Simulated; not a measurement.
FeO (Wuestite): the effect of functional

Crystal: FeO (Wuestite).

```
CELL_PARAMETERS angstrom
1.51882 0.87689 2.51958
-1.51882 0.87689 2.51958
0.00000 -1.75378 2.51958
ATOMIC_POSITIONS crystal
Fe 0.00000 0.00000 0.00000
O 0.50000 0.50000 0.50000
```

Alike in all runs:

| Quantity | Value |
| --- | --- |
| Program | unnamed code |
| Task | band structure |
| Potentials or basis | all-electron LAPW, scalar-relativistic |
| Cutoff | 348 eV (chosen from the basis error) |
| Basis error allowed | 0.001 eV/atom |
| k mesh | 11 × 11 × 11 |
| Occupations | fermi-dirac, width 0.05 eV |
| Spin | collinear spin, ferromagnetic start |
| Starting moments | [3.0, 0.0] μB |

```csv
functional,pressure (GPa)
PBEsol,-9.5
LDA,-16.4
r2SCAN,?
PBE,-1.3
```

Question: What does the run with functional r2SCAN give?

Answer: Pressure -5.3 GPa.

Caveats: a cell with one magnetic atom can't hold antiferromagnetic order, which such compounds often take.

Cost: 4 timed runs behind this (inputs of 2 atoms) needed 16 s to 3.9 min of wall time each, on 2 threads of Intel Xeon 6975P-C (Granite Rapids). Of these: PBEsol band structure, 16 s; r2SCAN band structure, 3.9 min. This isn't a like-for-like benchmark. The hosts were shared, and the program was a development build.
